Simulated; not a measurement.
A plane-wave DFT run (scalar-relativistic PAW potentials unless the input names others): input and command.

```yaml
crystal:
  lattice:
    - [3.8876224214, 0.0, 0.0]
    - [-1.9438112107, 3.3667797772, 0.0126254242]
    - [0.0, 0.0239281591, 6.3808424297]
  atoms:
    - { symbol: Al, position: [0.3333333333, 0.6666666667, 4.68389e-05] }
    - { symbol: Al, position: [0.6666666667, 0.3333333333, 0.5000468389] }
    - { symbol: P, position: [0.3333333333, 0.6666666667, 0.3749531611] }
    - { symbol: P, position: [0.6666666667, 0.3333333333, 0.8749531611] }
basis:
  ecutwfc: 420
kpoints:
  mp_grid: { grid: [12, 12, 4] }
hamiltonian:
  xc: pbe
scf:
  occupations: { method: gaussian, width: 0.05 }
  max_iter: 75
output:
  forces: true
  eigenvalues: true
  stress: true
magnetization:
  spin_polarized: "yes please"
```

```bash
dft run input.yaml --threads 1 --pin off --max-ram 2560MiB --backend cpu --events-out ev --progress --plain --runs-dir out
```

Problem. Will this input run?

Solution. The program refuses it, because of a value of the wrong type (magnetization.spin_polarized: not typed → "yes please"). Without that key it is accepted.

Abridged log:
```
Error: YAML parse error: error: line 25 column 19: invalid boolean (strict mode expects true/false)
  --> <input>:25:19
   |
23 |   stress: true
24 | magnetization:
25 |   spin_polarized: "yes please"
   |                   ^ invalid boolean (strict mode expects true/false)
```